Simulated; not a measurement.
# Ba2NF: the band gap up the ladder of functionals

One table from this session's results is given with a row withheld; the runs are named, their logs left out.

The runs shown are made with an electronic-structure code. PAW datasets, plane waves. (Simulation; spin polarisation is off.)

## The cell

The cell was relaxed beforehand with r2SCAN.

Space group I4_1/amd (No. 141), tetragonal; a = 5.679 Å, c = 11.487 Å in the conventional setting, 23.16 Å³ an atom. Near Ba stand 3 N at 2.65–2.85 Å and 3 F at 2.85–3.10 Å; near N stand 6 Ba at 2.65–2.85 Å; near F stand 6 Ba at 2.85–3.10 Å.

As a file:

```xyz
8
Lattice="-2.8395 2.8395 5.7437 2.8395 -2.8395 5.7437 2.8395 2.8395 -5.7437" Properties=species:S:1:pos:R:3 pbc="T T T"
Ba    0.0000    0.0000    8.8397
Ba    0.0000    0.0000    2.6477
Ba    0.0000    2.8395    5.5195
Ba    0.0000    2.8395    0.2242
N     0.0000    0.0000    0.0000
N     0.0000    2.8395    2.8718
F     0.0000    0.0000    5.7437
F     2.8395    0.0000    2.8718
```

Set-up of the first run:

The input, input.yaml:

```yaml
crystal:
  lattice:
    - [-2.8395452506, 2.8395452506, 5.7436688838]
    - [2.8395452506, -2.8395452506, 5.7436688838]
    - [2.8395452506, 2.8395452506, -5.7436688838]
  atoms:
    - { symbol: Ba, position: [0.7695141959, 0.7695141959, 0.0] }
    - { symbol: Ba, position: [0.2304858041, 0.2304858041, 0.0] }
    - { symbol: Ba, position: [0.9804858041, 0.4804858041, 0.5] }
    - { symbol: Ba, position: [0.5195141959, 0.0195141959, 0.5] }
    - { symbol: "N", position: [0.0, 0.0, 0.0] }
    - { symbol: "N", position: [0.75, 0.25, 0.5] }
    - { symbol: F, position: [0.5, 0.5, 0.0] }
    - { symbol: F, position: [0.25, 0.75, 0.5] }
kpoints:
  mp_grid: { grid: [6, 6, 6] }
  band_path:
    path:
      - [[0.0, 0.0, 0.0], [4.523014451414e-18, -4.523014451414e-18, 0.5], [0.25, 0.25, 0.25], [-1.974088571913e-17, 0.5, 1.974088571913e-17], [0.0, 0.0, 0.0], [0.5, 0.5, -0.5], [0.3111024755343, 0.6888975244657, -0.3111024755343]]
      - [[-0.3111024755343, 0.3111024755343, 0.3111024755343], [0.0, 0.0, 0.0]]
      - [[4.523014451414e-18, -4.523014451414e-18, 0.5], [-0.1222049510686, 0.1222049510686, 0.5]]
      - [[0.5, 0.5, -0.1222049510686], [0.5, 0.5, -0.5]]
    npoints: 10
hamiltonian:
  xc: pbe
scf:
  occupations: { method: fermi_dirac, width: 0.02 }
  n_extra_bands: 6
output:
  forces: true
  stress: true
  eigenvalues: true
```

Launch:

```
$ dft run input.yaml --threads 4 --pin off --max-ram 5529MiB --backend cpu --events-out ev --progress --plain --runs-dir out
```

Among the steps run: PBE bands along the symmetry lines; r2SCAN at the same geometry; Single point with HSE06; Single point with PBE+SOC; PBE0.

One table of the session follows, with a row left open; its other results are not shown here.

```
  level  gap (eV)
    PBE      0.37
 r2SCAN      0.54
  HSE06      1.16
PBE+SOC         ?
   PBE0      1.84
```

Q: Estimate the row for PBE+SOC from the others.

**Answer.** gap (eV): 0.36. In the column «gap (eV)» it is the lowest.

Meshes: PBE 6×6×6, r2SCAN 6×6×6, HSE06 4×4×4, PBE+SOC 6×6×6, PBE0 4×4×4

What this shows: The gap runs from 0.36 eV (PBE+SOC) to 1.84 eV (PBE0). Against HSE06, PBE is short by 0.79 eV, at 32 % of it, and r2SCAN 47 %. PBE0 lies 0.68 eV above HSE06, which differs from it by screening the long-range exchange.

Caveats from the session: Warnings in the runs' records: stress scf threshold loose, stress exchange threshold loose.

Cost: 5 timed runs behind this (inputs of 8 atoms) took 17 s to 9.1 min of wall time each (median 81 s), on 4 threads of Intel Xeon at 2.5 GHz (Skylake/Cascade Lake). Among them: PBE band structure, 17 s; r2SCAN single point, 24 s; HSE06 single point, 8.8 min; PBE0 single point, 9.1 min. Each time covers all that its run computed. The hosts were shared, so the times are rough. The program was a development build.
